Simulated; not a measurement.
TaRu: an elastic constant from a strain scan

Level of theory: DFT PBEsol, scalar-relativistic, plane waves, PAW. Cutoff 420 eV, Γ-centred 20×20×18 k-points, Gaussian smearing of 0.15 eV. Spin–orbit coupling is left out, which can shift energies with elements as heavy as these. No spin polarisation. Energies are free energies at this smearing, counted from the undisturbed cell; pressure is positive in compression.

Reference structure (relaxed at this level; with this scan's settings it stands at 0.1 GPa; it needn't be the usual structure):

```
Ta Ru
1.0
     3.02346    0.00000    0.00000
     0.00000    3.02346    0.00000
     0.00000    0.00000    3.38723
Ta Ru
1 1
Direct
  0.50000 0.50000 0.50000
  0.00000 0.00000 0.00000
```

The cell is strained by ε times the Voigt pattern (0, 0, 0, 0, 0, 1) (xx, yy, zz, yz, xz, xy; engineering shear) with fractional coordinates fixed. The cell holds 2 atoms in V0 = 30.96 Å³. The stress column is τ = (1/V0) dE/dε, got from the stress tensor σ (compression positive) at each point as −det(1 + εP) σ : P(1 + εP)⁻¹, with P the pattern as a tensor.

| ε | ΔE (meV/atom) | τ (GPa) |
| --- | --- | --- |
| -0.0600 | ? | ? |
| -0.0300 | 3.095 | -2.135 |
| 0.0000 | 0.000 | 0.000 |
| 0.0150 | 0.774 | 1.068 |
| 0.0450 | 6.965 | 3.206 |

Problem. Which combination of elastic constants does this scan measure, and how large is it?

Solution. For small ε, τ = τ0 + Kε with K = pᵀCp, which for this pattern is C66 in the Cartesian frame shown. The parabola through τ at ε = -0.0300, 0 and 0.0150 has slope K = 71 GPa at zero. The energies per cell, E = NΔE, of the same two points give K = 2[E(ε₊)/ε₊ − E(ε₋)/ε₋]/[(ε₊ − ε₋)V0] = 71 GPa, in agreement.

Problem. Predict the withheld row at ε = -0.0600 from the harmonic law, and compare.

Solution. ΔE = V0(τ0 ε + Kε²/2)/N = 12.382 meV/atom and τ = -4.27 GPa. The calculation gives 12.397 meV/atom and -4.29 GPa, a miss of 0.1 % of the harmonic energy, so the harmonic law still holds here.

In a metal these slopes depend on the k mesh and the smearing.

Cost: 5 of the runs behind this (PBEsol single point; inputs of 2 atoms) took 6 to 82 s of wall time each (median 81 s), on 1 to 2 threads of Intel Xeon 6975P-C (Granite Rapids) or Intel Xeon at 2.5 GHz (Skylake/Cascade Lake). Launch command of the longest: `dft run input.yaml --threads 1 --pin off --max-ram 2560MiB --backend cpu --events-out ev --progress --plain --runs-dir out`. The hosts were shared, and the program was a development build.
